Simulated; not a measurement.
**How much do the gradients of CaAlSiHO₅ depend on the method?**

Cell: a Materials Project structure (computed, not necessarily an observed phase), taken as it stands.

```cif
data_CaAlSiHO5
_symmetry_space_group_name_H-M 'P2_12_12_1'
_symmetry_Int_Tables_number 19
_cell_length_a 5.7515
_cell_length_b 7.1200
_cell_length_c 8.6050
_cell_angle_alpha 90.000
_cell_angle_beta 90.000
_cell_angle_gamma 90.000
loop_
_atom_site_label
_atom_site_type_symbol
_atom_site_symmetry_multiplicity
_atom_site_Wyckoff_symbol
_atom_site_fract_x
_atom_site_fract_y
_atom_site_fract_z
Ca Ca 4 a 0.4697 0.6363 0.1644
Al Al 4 a 0.2428 0.2377 0.0053
Si Si 4 a 0.9876 0.3791 0.3102
H H 4 a 0.4799 0.4772 0.4931
O17 O 4 a 0.4944 0.6044 0.4358
O21 O 4 a 0.7583 0.3864 0.1929
O25 O 4 a 0.4913 0.4300 0.9288
O29 O 4 a 0.5722 0.7889 0.9329
O33 O 4 a 0.2678 0.6486 0.7107
```

One atom of each set is listed.

First run. Level of theory: DFT, PBE, plane waves and PAW, scalar-relativistic, 420 eV cutoff, Γ-centred 4×3×3 k-points, Fermi–Dirac smearing 0.02 eV.

```json
{"site": "Ca", "V_zz (10²¹ V/m²)": "-2.63", "η": "0.15"}
{"site": "Al", "V_zz (10²¹ V/m²)": "2.60", "η": "0.82"}
{"site": "Si", "V_zz (10²¹ V/m²)": "1.99", "η": "1.00"}
{"site": "H", "V_zz (10²¹ V/m²)": "1.88", "η": "0.05"}
{"site": "O17", "V_zz (10²¹ V/m²)": "7.68", "η": "0.67"}
{"site": "O21", "V_zz (10²¹ V/m²)": "6.42", "η": "0.43"}
{"site": "O25", "V_zz (10²¹ V/m²)": "6.72", "η": "0.78"}
{"site": "O29", "V_zz (10²¹ V/m²)": "5.64", "η": "0.18"}
{"site": "O33", "V_zz (10²¹ V/m²)": "6.69", "η": "0.25"}
```

Second run. The same atoms and settings, except that the functional is r2SCAN and the cutoff is 500 eV.

Task: Given the first result, estimate the second.

Result: 

| site | V_zz | η | change of V_zz |
| --- | --- | --- | --- |
| Ca | -2.70 | 0.15 | -0.07 |
| Al | 2.54 | 0.82 | -0.06 |
| Si | 2.00 | 1.00 | +0.01 |
| H | 1.76 | 0.05 | -0.12 |
| O17 | 7.98 | 0.66 | +0.30 |
| O21 | 6.46 | 0.44 | +0.04 |
| O25 | 6.77 | 0.80 | +0.05 |
| O29 | 5.67 | 0.21 | +0.03 |
| O33 | 6.73 | 0.25 | +0.04 |

The largest change of V_zz is on O17, from 7.68 to 7.98. In per cent, |V_zz| changes by +2 on Ca, -2 on Al, 0 on Si, -6 on H, 0 to +4 on O (all sites that start above 0.5).

For the second run: At this cell the r2SCAN pressure is -6 GPa, so with r2SCAN the cell would shrink if it were relaxed. The entry's cell may itself be off. The largest force is 0.5 eV/Å, so the atoms aren't at the calculated equilibrium and relaxing them would move these values. With these PAW files V_zz is typically within 2 to 3 % of all-electron values, but misses above 10 % occur on Al.

Cost: of two timed runs behind this (inputs of 36 atoms), the shorter took 1.8 min of wall time and the longer 3.6 min, on one thread of Arm Neoverse V1. Launch command: `dft run input.yaml --threads 1 --pin off --max-ram 2560MiB --backend cpu --events-out ev --progress --plain --runs-dir out`. The hosts were shared, and the program was a development build.
